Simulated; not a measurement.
# Cu2O (Cuprite) (Pn-3m): notebook

One crystal, Cu2O (Cuprite), is run at these levels: LDA+U, B3LYP; tasks: relaxation of cell and atoms, single point.

All numbers are computed with an electronic-structure code; they aren't measurements. Logs are shortened: lines on timing, memory, paths and dates and some standing lists are left out, and cuts for length are marked.

**Measured values to compare with.**

From “Importance of surface oxygen vacancies for ultrafast hot carrier relaxation and transport in Cu2O”, 2021, arxiv:2103.03167, for a bulk crystal of Cu2O: band gap 2.17 eV (direct).

How close the calculation comes is told below.

### Step 1. The structure

Symmetry: Pn-3m, No. 224, cubic system. The conventional cell has a = 4.260 Å, b = 4.260 Å, c = 4.260 Å, α = 90.00°, β = 90.00°, γ = 90.00°. Around Cu (site symmetry -3m) lie 2 O at 1.84 Å. O (site symmetry -43m) has 4 Cu at 1.84 Å as nearest neighbours.

### Step 2. Relaxation of cell and atoms, LDA+U

input.yaml

```yaml
crystal:
  lattice:
    - [4.26, 0.0, 0.0]
    - [0.0, 4.26, 0.0]
    - [0.0, 0.0, 4.26]
  atoms:
    - { symbol: Cu, position: [0.75, 0.25, 0.75] }
    - { symbol: Cu, position: [0.75, 0.75, 0.25] }
    - { symbol: Cu, position: [0.25, 0.75, 0.75] }
    - { symbol: Cu, position: [0.25, 0.25, 0.25] }
    - { symbol: O, position: [0.5, 0.5, 0.5] }
    - { symbol: O, position: [0.0, 0.0, 0.0] }
hamiltonian:
  xc: lda
  pseudopotentials: { kind: paw }
  hubbard: { sites: [{ species: Cu, l: d, u_eff: 7.0 }] }
kpoints:
  mp_grid: { grid: [6, 6, 6] }
scf:
  occupations: { method: fermi_dirac, width: 0.05 }
output:
  forces: true
  stress: true
relax:
  f_tol: 0.01
  max_steps: 40
  cell: { stress_tol: 0.05 }
```

Potentials or basis: built-in PAW.

The run is started by

```sh
$ dft run input.yaml --threads 2 --pin off --max-ram 5120MiB --backend cpu --events-out ev --progress --plain --runs-dir out
```

The log of the run:

```text
Warning: RAYON_NUM_THREADS=2 ignored (pool sized by the plan → 2); use --threads N
Cu: projections on atomic orbitals take those of the free atom [Ne] 3s2 3p6 3d10 4s1, of charge +0.00 (hamiltonian.pseudopotentials.projection_atoms); the dataset's partial waves leave at most 2.0e-6 of an orbital's norm unspanned inside its sphere
O: projections on atomic orbitals take those of the free atom [He] 2s2 2p4, of charge +0.00 (hamiltonian.pseudopotentials.projection_atoms); the dataset's partial waves leave at most 1.9e-8 of an orbital's norm unspanned inside its sphere
Engine: dft, aarch64-unknown-linux-gnu
Pseudopotentials: kind: paw
Pseudopotential: Cu, paw, valence charge 19, recommended cutoff 420 eV (normal), Cu.paw
Pseudopotential: O, paw, valence charge 6, recommended cutoff 420 eV (normal), O.paw
Functional definition: SPW92
  exchange = slater_x
  correlation = pw_c
Crystal: 6 atoms, lattice volume = 77.309 Å³
Basis set: ecut = 420 eV, 1503 PW (Γ)
Bands: 53, of which v1, the nominal top of the filled ones, is band 44 counted from 1 (43 counted from 0)
Symmetry: 48 space group operations
Space group: Pn-3m (ITA 224), of the structure as read, at distance tolerance 4.3e-5 Å
k-points: 20 of 216
Non-local potential: Cu, projectors of the file, l = 0: 3, l = 1: 2, l = 2: 3, l = 3: 1
Non-local potential: O, projectors of the file, l = 0: 2, l = 1: 2, l = 2: 1
PAW form: soft (Blöchl's): semilocal exchange-correlation on the pseudo side does not see the compensation charge
PAW frozen core: Cu, regenerated for the run's functional, and the local potential with it (the file was generated under x = pbe(κ = 0.804, μ = 0.2195149727645171), c = pbe(β = 0.06672455060314922))
PAW frozen core: O, regenerated for the run's functional, and the local potential with it (the file was generated under x = pbe(κ = 0.804, μ = 0.2195149727645171), c = pbe(β = 0.06672455060314922))
PAW one-centre angular grid: Cu, 590 points (default); XC on 64 Gauss nodes
PAW one-centre angular grid: O, 110 points (default); XC on 64 Gauss nodes
Initial density: superposition of atomic densities (chi_scale 0.1, normalization cell, long waves of neutral atoms under a Hubbard term (reshape's long-wave potential 0.00 eV rms, cloud 1.98 Å wide))
Initial wavefunctions: pseudopotential atomic-orbital guess
Functional: x = slater, c = lda
SCF iter   1: F=—  HF=-27327.205409 eV  |F-HF|=—  |Δ(HF+E_count)|=         —  Δρ=7.00e-2  dr2=2.74e0  ethr=3.10e-3  ⟨swp⟩=6.0  Hψ=3504  notcnv=0  defer=3
preconditioner: auto → Resta (q_TF=auto, 2.788 Å⁻¹)  ε∞=8.0  [insulator: Δε(μ)=0.842 eV  Ē_g=11.967 eV  σ=0.050 eV  W_gap=1.00  n_scr=26 (ndim 8)  ℏωp=31.6 eV  f_vac=0.004  D(μ)=0.00/eV (n_scr^D=0)  ε∞_Penn≈8.0]
SCF iter   2: F=—  HF=-27326.877968 eV  |F-HF|=—  |Δ(HF+E_count)|=   3.27e-1  Δρ=3.22e-2  dr2=2.90e-1  ethr=3.10e-3  ⟨swp⟩=2.1  Hψ=1904  notcnv=0  defer=59
SCF iter   3: F=—  HF=-27326.964993 eV  |F-HF|=—  |Δ(HF+E_count)|=   8.70e-2  Δρ=1.01e-2  dr2=2.95e-2  ethr=3.30e-4  ⟨swp⟩=2.2  Hψ=1797  notcnv=0  defer=62
SCF iter   4: F=—  HF=-27327.012620 eV  |F-HF|=—  |Δ(HF+E_count)|=   4.76e-2  Δρ=1.64e-2  dr2=9.97e-2  ethr=3.36e-5  ⟨swp⟩=2.0  Hψ=2058  notcnv=0  defer=62
SCF iter   5: F=—  HF=-27326.999301 eV  |F-HF|=—  |Δ(HF+E_count)|=   1.33e-2  Δρ=3.11e-3  dr2=5.59e-3  ethr=3.36e-5  ⟨swp⟩=2.1  Hψ=1778  notcnv=0  defer=62
SCF iter   6: F=—  HF=-27326.998193 eV  |F-HF|=—  |Δ(HF+E_count)|=   1.11e-3  Δρ=4.99e-4  dr2=1.81e-4  ethr=6.35e-6  ⟨swp⟩=2.4  Hψ=1529  notcnv=0  defer=62
SCF iter   7: F=—  HF=-27326.998293 eV  |F-HF|=—  |Δ(HF+E_count)|=   1.00e-4  Δρ=1.74e-4  dr2=3.27e-5  ethr=2.06e-7  ⟨swp⟩=2.0  Hψ=1574  notcnv=0  defer=62
SCF iter   8: F=—  HF=-27326.998293 eV  |F-HF|=—  |Δ(HF+E_count)|=   2.71e-7  Δρ=5.30e-5  dr2=1.54e-6  ethr=3.72e-8  ⟨swp⟩=1.9  Hψ=1096  notcnv=0  defer=62
SCF iter   9: F=-27326.998294 eV  HF=-27326.998294 eV  |F-HF|=1.13e-8  |Δ(HF+E_count)|=   2.46e-7  Δρ=5.83e-6  dr2=2.28e-8  ethr=1.14e-10  ⟨swp⟩=3.1  Hψ=3966  notcnv=0
SCF 1 converged in 9 iterations: F = -27326.998294 eV  dr2 = 2.28e-8
relax step   1: F+E_penalty+E_count = -27326.99829369 eV  Δ(F+E_penalty+E_count) = +0.000e0 eV  max|allowed force component| = 3.084e-18 eV/Å  Δτ_max = 0.0000 Å  P = -3.603 GPa  Ω = 77.309 Å³  (9 SCF iters, dr2 threshold 1.00e-7 eV, accepted)
Crystal: 6 atoms, lattice volume = 76.253 Å³
Initial density: handed on by an earlier stage of this run
Initial wavefunctions: those handed on with the density
iter 1 solved again at ethr=3.19e-6 eV; its pass at ethr=3.10e-3 eV (dr2=2.81e-3 eV) is discarded
SCF iter   1: F=—  HF=-27327.020839 eV  |F-HF|=—  |Δ(HF+E_count)|=         —  Δρ=2.50e-3  dr2=2.78e-3  ethr=3.19e-6  ⟨swp⟩=1.8  Hψ=4340  notcnv=0
[... 44 lines left out ...]
Crystal: 6 atoms, lattice volume = 74.976 Å³
iter 1 solved again at ethr=1.84e-8 eV; its pass at ethr=3.10e-3 eV (dr2=1.62e-5 eV) is discarded
SCF iter   1: F=—  HF=-27327.025706 eV  |F-HF|=—  |Δ(HF+E_count)|=         —  Δρ=1.86e-4  dr2=1.53e-5  ethr=1.84e-8  ⟨swp⟩=2.1  Hψ=4037  notcnv=0
preconditioner: auto → Resta (q_TF=auto, 2.802 Å⁻¹)  ε∞=8.1  [insulator: Δε(μ)=1.069 eV  Ē_g=12.038 eV  σ=0.050 eV  W_gap=1.00  n_scr=26 (ndim 8)  ℏωp=32.1 eV  f_vac=0.022  D(μ)=0.00/eV (n_scr^D=0)  ε∞_Penn≈8.1]
SCF iter   2: F=—  HF=-27327.025704 eV  |F-HF|=—  |Δ(HF+E_count)|=   2.40e-6  Δρ=5.14e-5  dr2=1.00e-6  ethr=1.74e-8  ⟨swp⟩=2.0  Hψ=1552  notcnv=0
SCF iter   3: F=—  HF=-27327.025703 eV  |F-HF|=—  |Δ(HF+E_count)|=   1.00e-6  Δρ=4.04e-5  dr2=8.88e-7  ethr=1.14e-9  ⟨swp⟩=2.0  Hψ=1941  notcnv=0
SCF iter   4: F=—  HF=-27327.025702 eV  |F-HF|=—  |Δ(HF+E_count)|=   2.21e-7  Δρ=1.17e-5  dr2=7.64e-8  ethr=1.01e-9  ⟨swp⟩=2.9  Hψ=1593  notcnv=0
SCF iter   5: F=-27327.025702 eV  HF=-27327.025702 eV  |F-HF|=2.56e-9  |Δ(HF+E_count)|=   1.80e-9  Δρ=5.31e-6  dr2=1.74e-8  ethr=4.65e-11  ⟨swp⟩=4.0  Hψ=3592  notcnv=0
SCF 6 converged in 5 iterations: F = -27327.025702 eV  dr2 = 1.74e-8
relax step   6: F+E_penalty+E_count = -27327.02570232 eV  Δ(F+E_penalty+E_count) = -2.664e-4 eV  max|allowed force component| = 1.966e-17 eV/Å  Δτ_max = 0.0000 Å  P = -0.001 GPa  Ω = 74.976 Å³  energy of the carried Pulay correction = +2.366e-4 eV  (5 SCF iters, dr2 threshold 4.09e-8 eV, accepted)
iter 1 solved again at ethr=1.19e-7 eV; its pass at ethr=3.10e-3 eV (dr2=1.05e-4 eV) is discarded
SCF iter   1: F=—  HF=-27327.025695 eV  |F-HF|=—  |Δ(HF+E_count)|=         —  Δρ=5.05e-6  dr2=1.68e-8  ethr=1.19e-7  ⟨swp⟩=3.1  Hψ=6205  notcnv=0
eigensolver tolerance schedule: the retry pair's looser diagonalisation over-reported the residual by 6229.85 of it (diagonalisation noise at 0.31 of the residual, at the tolerance the schedule requests for it); recorded, not acted on — ethr = c·dr2/N_el stays at c = 1.0e-1
preconditioner: auto → Resta (q_TF=auto, 2.802 Å⁻¹)  ε∞=8.1  [insulator: Δε(μ)=1.069 eV  Ē_g=12.039 eV  σ=0.050 eV  W_gap=1.00  n_scr=26 (ndim 8)  ℏωp=32.1 eV  f_vac=0.022  D(μ)=0.00/eV (n_scr^D=0)  ε∞_Penn≈8.1]
SCF iter   2: F=—  HF=-27327.025702 eV  |F-HF|=—  |Δ(HF+E_count)|=   6.88e-6  Δρ=4.12e-6  dr2=8.78e-9  ethr=1.91e-11  ⟨swp⟩=3.0  Hψ=2083  notcnv=0
SCF iter   3: F=—  HF=-27327.025702 eV  |F-HF|=—  |Δ(HF+E_count)|=   2.72e-9  Δρ=2.25e-6  dr2=2.22e-9  ethr=9.98e-12  ⟨swp⟩=2.0  Hψ=1620  notcnv=0
SCF iter   4: F=—  HF=-27327.025702 eV  |F-HF|=—  |Δ(HF+E_count)|=  6.73e-10  Δρ=8.92e-7  dr2=4.53e-10  ethr=2.52e-12  ⟨swp⟩=2.0  Hψ=1864  notcnv=0
SCF iter   5: F=—  HF=-27327.025702 eV  |F-HF|=—  |Δ(HF+E_count)|=  1.46e-11  Δρ=6.07e-7  dr2=1.35e-10  ethr=1.00e-12  ⟨swp⟩=2.0  Hψ=1518  notcnv=0
SCF iter   6: F=-27327.025702 eV  HF=-27327.025702 eV  |F-HF|=3.64e-12  |Δ(HF+E_count)|=  7.28e-11  Δρ=2.98e-7  dr2=5.40e-11  ethr=1.00e-12  ⟨swp⟩=4.0  Hψ=3518  notcnv=0
SCF 7 converged in 6 iterations: F = -27327.025702 eV  dr2 = 5.40e-11
relax step   7: F+E_penalty+E_count = -27327.02570233 eV  Δ(F+E_penalty+E_count) = -5.217e-9 eV  max|allowed force component| = 2.197e-17 eV/Å  Δτ_max = 0.0000 Å  P = -0.004 GPa  Ω = 74.976 Å³  stress off target by 4.21e-3 GPa  SCF on the basis re-selected at this cell (its energy is not comparable with the rows above)  (6 SCF iters)
basis re-selected at this cell: Δ(F+E_penalty+E_count) = -5.217e-9 eV, ΔP = -0.003 GPa vs the last step (what re-selecting the basis moved, of the pressure what is left beyond the Pulay correction that the steps carried, after the strain that the cell walked since its last selection, with what the two solves' SCF thresholds leave and, on support functions, any second-order correction that the steps lacked; it is no measure of the basis error at this ecutwfc). This SCF's stress stands 4.21e-3 GPa from its target on what of the cell is left free (relax.cell.stress_tol is 5.00e-2 GPa) and its largest allowed force component is 2.20e-17 eV/Å (relax.f_tol is 1.00e-2 eV/Å): within both
SCF converged after 6 iterations
Free energy (F): -27327.025702 eV
Harris-Foulkes:  -27327.025702 eV  (|F-HF|=3.64e-12)
Internal energy: -27327.025702 eV  (E = F + TS)
E sigma→0 (E₀):  -27327.025702 eV
Entropy (-TS):   -0.000001 eV (-0.000 meV/atom)
Fermi energy:    10.409897 eV
--- Per-component energies (eV) ---
  E_band       = -1897.468664
  E_kinetic    = 1551.891291
  E_local      = -19613.044697  (includes V_loc(G=0)·N_el)
  E_nonlocal   = 1724.057997
  E_hartree    = 8577.707745
  E_xc         = -493.071947
  E_vxc        = -637.827757  (∫ρ·V_xc dr)
  E_hubbard    = 2.888949  (on-site DFT+U / exact-exchange correction)
  E_vhub       = -131.059326  (the Hubbard potential's part of the band-sum identity)
  E_paw        = -6703.453474  (= ΣΔE_a)
  E_vpaw       = -1946.907990  (= ΣTr[D̂ρ^β])
  E_aug_tail   = 0.005562  (compensation charges beyond the density's cutoff)
  E_ewald      = -12375.999611
  E_core_change = 1.992483  (= ΣΔE_core)
  E_smearing   = -0.000001  (= −TS)
  E_closure    = 0.000000  (closes the sum)
  Σ components = -27327.025702   (vs F -27327.025702, Δ=0.00e0)
--- Forces (eV/Å), atoms counted from 1 ---
  atom   1  Cu    -0.00000000     0.00000000     0.00000000
  atom   2  Cu     0.00000000     0.00000000     0.00000000
  atom   3  Cu    -0.00000000     0.00000000    -0.00000000
  atom   4  Cu    -0.00000000     0.00000000    -0.00000000
  atom   5  O     -0.00000000    -0.00000000     0.00000000
  atom   6  O      0.00000000     0.00000000     0.00000000
  max |Σ_I F_I| component: 1.39e-17 eV/Å
--- Stress (GPa, compression-positive) ---
       -0.004205      -0.000000      -0.000000
       -0.000000      -0.004205       0.000000
        0.000000       0.000000      -0.004205
  P = ⅓ Tr σ = -0.0042 GPa (-0.042 kbar)
Occupation matrices written to <dir>
--- Relaxed structure (5 steps of the walk, 5 accepted, 2 SCFs on fresh bases) ---
  F+E_penalty+E_count = -27327.02570233 eV   max|allowed force component| = 2.197e-17 eV/Å   (the final SCF, on the basis selected at the relaxed cell)
  cell:  # Å, volume = 74.9763 Å³
    - [4.216718294874942, -4.694454239443887e-34, 1.966053484895303e-34]
    - [-2.8086478355647213e-35, 4.216718294874942, -3.209883240645393e-35]
    - [-2.206794727943707e-34, -3.209883240645393e-35, 4.216718294874942]
  atoms:
    - { symbol: Cu, position: [0.75, 0.24999999999999997, 0.75] }
    - { symbol: Cu, position: [0.75, 0.75, 0.24999999999999997] }
    - { symbol: Cu, position: [0.24999999999999997, 0.75, 0.75] }
    - { symbol: Cu, position: [0.24999999999999997, 0.24999999999999997, 0.24999999999999997] }
    - { symbol: O, position: [0.49999999999999994, 0.49999999999999994, 0.49999999999999994] }
    - { symbol: O, position: [-3.577623495272589e-35, -1.9564591944358842e-35, 1.894449874547046e-35] }
```

It took 20 s on 2 threads of Arm Neoverse V1, shared host; peak memory 0.41 GiB.

What came out:

```
Free energy                            : -27327.0257 eV
Relaxed volume                         : 12.50 Å³/atom
Relaxed cell                           : a = 4.217 Å, b = 4.217 Å, c = 4.217 Å, α = 90.00°, β = 90.00°, γ = 90.00°
Space group after relaxing (to 0.05 Å) : Pn-3m (No. 224)
Energy gained by relaxing              : 4.6 meV/atom
Ionic steps                            : 7
Pressure after relaxing                : 0.0 GPa
Band gap on the k mesh                 : 1.07 eV
```

The path:
```tsv
step	energy change (eV)	largest force (eV/Å)	volume (Å³)
1	0.0000	0.0000	77.31
2	-0.0219	0.0000	76.25
3	-0.0336	0.0000	74.98
4	-0.0334	0.0000	75.05
5	-0.0271	0.0000	75.05
6	-0.0274	0.0000	74.98
7	-0.0274	0.0000	74.98
```

Final structure:
```yaml
crystal:
  lattice:
    - [4.21672, 0.00000, 0.00000]
    - [0.00000, 4.21672, 0.00000]
    - [0.00000, 0.00000, 4.21672]
  atoms:
    - { symbol: Cu, position: [0.75000, 0.25000, 0.75000] }
    - { symbol: Cu, position: [0.75000, 0.75000, 0.25000] }
    - { symbol: Cu, position: [0.25000, 0.75000, 0.75000] }
    - { symbol: Cu, position: [0.25000, 0.25000, 0.25000] }
    - { symbol: O, position: [0.50000, 0.50000, 0.50000] }
    - { symbol: O, position: [0.00000, 0.00000, 0.00000] }
```

Eigenvalues of the final occupation matrices:
```csv
site,spin,trace,eigenvalues
site 1,1,4.89,0.90 1.00 1.00 1.00 1.00
site 2,1,4.89,0.90 1.00 1.00 1.00 1.00
site 3,1,4.89,0.90 1.00 1.00 1.00 1.00
site 4,1,4.89,0.90 1.00 1.00 1.00 1.00
```

Caveat: the plane-wave basis is chosen anew once the cell has moved, so the energies of steps on either side of that aren't comparable; the pressure holds a Pulay correction of +0.5 GPa for the finite cutoff; the PAW data sets come from PBE, with cores solved anew for the run's functional, which leaves a small shift of forces and pressure.

### Step 3. Single point, B3LYP

Changes to input.yaml since step 2:

```diff
@@ -13,7 +13,6 @@
 hamiltonian:
-  xc: lda
+  xc: b3lyp
   pseudopotentials: { kind: paw }
-  hubbard: { sites: [{ species: Cu, l: d, u_eff: 7.0 }] }
 kpoints:
-  mp_grid: { grid: [6, 6, 6] }
+  mp_grid: { grid: [4, 4, 4] }
 scf:
@@ -23,5 +22,2 @@
   stress: true
-relax:
-  f_tol: 0.01
-  max_steps: 40
-  cell: { stress_tol: 0.05 }
+  eigenvalues: true
```

Potentials or basis: built-in PAW.

The run is started by

```sh
$ dft run input.yaml --threads 2 --pin off --max-ram 5632MiB --backend cpu --events-out ev --progress --plain --runs-dir out
```

Wall time 29 s (2 threads of Arm Neoverse V2, shared host); peak memory 1.2 GiB.

Results (log left out):

| Item | Value |
| --- | --- |
| Free energy | -27666.0338 eV |
| Pressure | 6.1 GPa |
| Band gap on the k mesh | 2.45 eV, direct |

Levels at points of the mesh, in eV from the valence-band top:
```tsv
k point	band 42	band 43	band 44	band 45	band 46	band 47
(0.00, 0.00, 0.00)	0.00	0.00	0.00	2.45	3.01	3.01
(0.00, 0.00, -0.50)	-1.64	-0.35	-0.35	4.25	4.25	6.13
(0.00, -0.50, -0.50)	-1.66	-0.70	-0.70	3.84	3.84	5.92
(-0.50, -0.50, -0.50)	-0.75	-0.75	-0.75	4.33	4.33	4.33
```

Caveat: the pressure holds a Pulay correction of +0.5 GPa for the finite cutoff; the PAW data sets come from PBE, with cores solved anew for the run's functional, which leaves a small shift of forces and pressure; the thresholds are loose for stress.

### Step 4. How close it comes

Step 3. Measured gap of Cu2O: 2.17 eV (direct; quoted in “Importance of surface oxygen vacancies for ultrafast hot carrier relaxation and transport in Cu2O”, 2021, arxiv:2103.03167). This calculation gives 2.45 eV (+0.28 eV). The value is that of B3LYP, without temperature or zero-point motion.
